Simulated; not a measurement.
# How much do the gradients of SiC with Ta replacing C depend on the method?

Cell: a supercell of SiC (space group P6_3mc) built from a structure deposited in the COD, with the ions relaxed around the defect (PBE).

Space group Cm (No. 8); a = 10.7214, b = 6.1900, c = 15.1700 Å.

| site | Wyckoff | site symmetry | x | y | z |
| --- | --- | --- | --- | --- | --- |
| Si1 | 2a | m | 0.4725 | 0.5000 | 0.8691 |
| Si2 | 4b | 1 | 0.2375 | 0.8000 | 0.8945 |
| Si3 | 2a | m | 0.4994 | 0.0000 | 0.8798 |
| Si5 | 2a | m | 0.5037 | 0.5000 | 0.3752 |
| Si6 | 4b | 1 | 0.2531 | 0.7501 | 0.3744 |
| Si7 | 2a | m | 0.5045 | 0.9999 | 0.3719 |
| Si9 | 2a | m | 0.3588 | 0.4999 | 0.6789 |
| Si10 | 4b | 1 | 0.0914 | 0.7535 | 0.7054 |
| Si11 | 2a | m | 0.3401 | 0.0000 | 0.7074 |
| Si13 | 4b | 1 | 0.4159 | 0.2527 | 0.2116 |
| Si14 | 2a | m | 0.1658 | 0.5000 | 0.2085 |
| Si16 | 2a | m | 0.1656 | 0.0000 | 0.2103 |
| Si17 | 2a | m | 0.3275 | 0.5000 | 0.0435 |
| Si18 | 4b | 1 | 0.0750 | 0.7557 | 0.0462 |
| Si19 | 2a | m | 0.3317 | 0.0000 | 0.0532 |
| Si21 | 4b | 1 | 0.4263 | 0.2436 | 0.5353 |
| Si22 | 2a | m | 0.1753 | 0.4999 | 0.5384 |
| Si24 | 2a | m | 0.1740 | 0.0000 | 0.5399 |
| C25 | 2a | m | 0.4910 | 0.5000 | 0.9995 |
| C26 | 4b | 1 | 0.2434 | 0.7598 | 0.0139 |
| C27 | 2a | m | 0.4959 | 0.0000 | 0.0046 |
| C29 | 2a | m | 0.5073 | 0.4999 | 0.4994 |
| C30 | 4b | 1 | 0.2574 | 0.7515 | 0.4987 |
| C31 | 2a | m | 0.5104 | 0.0000 | 0.4941 |
| Ta | 2a | m | 0.2415 | 0.5000 | 0.8064 |
| C34 | 4b | 1 | 0.0790 | 0.7548 | 0.8335 |
| C35 | 2a | m | 0.3384 | 0.9999 | 0.8323 |
| C37 | 4b | 1 | 0.4194 | 0.2515 | 0.3346 |
| C38 | 2a | m | 0.1704 | 0.4999 | 0.3323 |
| C40 | 2a | m | 0.1692 | 0.0000 | 0.3339 |
| C41 | 2a | m | 0.3321 | 0.5000 | 0.1685 |
| C42 | 4b | 1 | 0.0805 | 0.7511 | 0.1699 |
| C43 | 2a | m | 0.3343 | 0.0000 | 0.1745 |
| C45 | 4b | 1 | 0.4308 | 0.2350 | 0.6581 |
| C46 | 2a | m | 0.1766 | 0.4999 | 0.6614 |
| C48 | 2a | m | 0.1753 | 0.0000 | 0.6652 |

One atom of each set is listed; the run and its k-mesh use a cell of 48 atoms with edges of 6.19, 6.19, 15.17 Å.

First run. All values are calculated (DFT, PBE, plane waves and PAW, scalar-relativistic, collinear spin, 420 eV cutoff, Γ-centred 4×4×2 k-points, Fermi–Dirac smearing 0.01 eV), not measured. Start moments as typed (μB): 1 on each Ta, none on the rest.

```json
{"site": "Si1", "V_zz (10²¹ V/m²)": "-4.49", "η": "0.36", "m (μB)": "0.00"}
{"site": "Si2", "V_zz (10²¹ V/m²)": "-5.56", "η": "0.78", "m (μB)": "0.00"}
{"site": "Si3", "V_zz (10²¹ V/m²)": "-1.05", "η": "0.46", "m (μB)": "0.00"}
{"site": "Si9", "V_zz (10²¹ V/m²)": "6.29", "η": "0.66", "m (μB)": "0.00"}
{"site": "Si10", "V_zz (10²¹ V/m²)": "-1.72", "η": "0.50", "m (μB)": "0.00"}
{"site": "Si17", "V_zz (10²¹ V/m²)": "-1.26", "η": "0.80", "m (μB)": "0.00"}
{"site": "Si18", "V_zz (10²¹ V/m²)": "-0.80", "η": "0.49", "m (μB)": "0.00"}
{"site": "Si19", "V_zz (10²¹ V/m²)": "-0.95", "η": "0.02", "m (μB)": "0.00"}
{"site": "C25", "V_zz (10²¹ V/m²)": "0.40", "η": "0.54", "m (μB)": "0.00"}
{"site": "C26", "V_zz (10²¹ V/m²)": "0.73", "η": "0.76", "m (μB)": "0.00"}
{"site": "Ta", "V_zz (10²¹ V/m²)": "37.0", "η": "0.76", "m (μB)": "-0.02"}
{"site": "C35", "V_zz (10²¹ V/m²)": "1.20", "η": "0.69", "m (μB)": "0.00"}
{"site": "C45", "V_zz (10²¹ V/m²)": "0.72", "η": "0.93", "m (μB)": "0.00"}
{"site": "C46", "V_zz (10²¹ V/m²)": "0.59", "η": "0.55", "m (μB)": "0.00"}
```

Second run. The same atoms and settings, except that the functional is r2SCAN and the cutoff is 500 eV.

Question: Given the first result, estimate the second.

Answer: 

| site | V_zz | η | change of V_zz | m (μB) |
| --- | --- | --- | --- | --- |
| Si1 | -4.69 | 0.38 | -0.20 | 0.00 |
| Si2 | -5.65 | 0.76 | -0.09 | 0.00 |
| Si3 | -1.00 | 0.52 | +0.05 | 0.00 |
| Si9 | 6.44 | 0.70 | +0.15 | 0.00 |
| Si10 | -1.67 | 0.56 | +0.05 | 0.00 |
| Si17 | -1.31 | 0.90 | -0.05 | 0.00 |
| Si18 | -0.82 | 0.50 | -0.02 | 0.00 |
| Si19 | -0.88 | 0.03 | +0.07 | 0.00 |
| C25 | 0.39 | 0.71 | -0.01 | 0.01 |
| C26 | 0.75 | 0.83 | +0.02 | 0.02 |
| Ta | 40.3 | 0.73 | +3.33 | 0.17 |
| C35 | 1.36 | 0.60 | +0.16 | 0.01 |
| C45 | 0.76 | 0.93 | +0.04 | 0.01 |
| C46 | 0.64 | 0.36 | +0.05 | 0.01 |

The largest change of V_zz is on Ta, from 37.0 to 40.3. In per cent, |V_zz| changes by +2 to +4 on Si, +9 on Ta (all sites that start above 2). Where |V_zz| stays above 0.1, η moves most on C46, from 0.55 to 0.36. The table leaves out 22 of the 36 sites, with |V_zz| up to 1.23; their tensors move by 0.07 at most along any direction. The statements above cover all sites. The absolute magnetisation of the cell goes from 0.1 to 0.9 μB.

The defect repeats with the cell of 48 atoms, so it feels its images: sites between two images don't show the values beside a lone defect, and zeros or small values of η there can come from the images' arrangement. C and Si carry a gradient in the pure host already, so the values there aren't the defect's effect alone. The defect cell has no gap above 0.1 eV on its mesh, so the values can hang on the smearing and the k-mesh. Without spin–orbit coupling the gradients at and beside Ta can be off by some per cent, at some sites by far more. The run lost most of its start moments on Ta; a state with other moments may lie lower.
For the first run: The centre was started off its lattice site, so that it could distort. With these PAW files V_zz is typically within 2 to 3 % of all-electron values, but misses above 10 % occur on Ta. The cell keeps the host's lattice, and with the defect in it the PBE pressure is 7 GPa.
For the second run: The program didn't check the stability of this electronic state in full, so a lower one may lie near.

Of two timed runs behind this (inputs of 48 atoms), the shorter needed 7.2 min of wall time and the longer 34 min, on 4 threads of Arm Neoverse V1. Launch command: `dft run input.yaml --threads 4 --pin off --max-ram 10240MiB --backend cpu --events-out ev --progress --plain --runs-dir out`. The machines were shared with other jobs. The program was a development build.
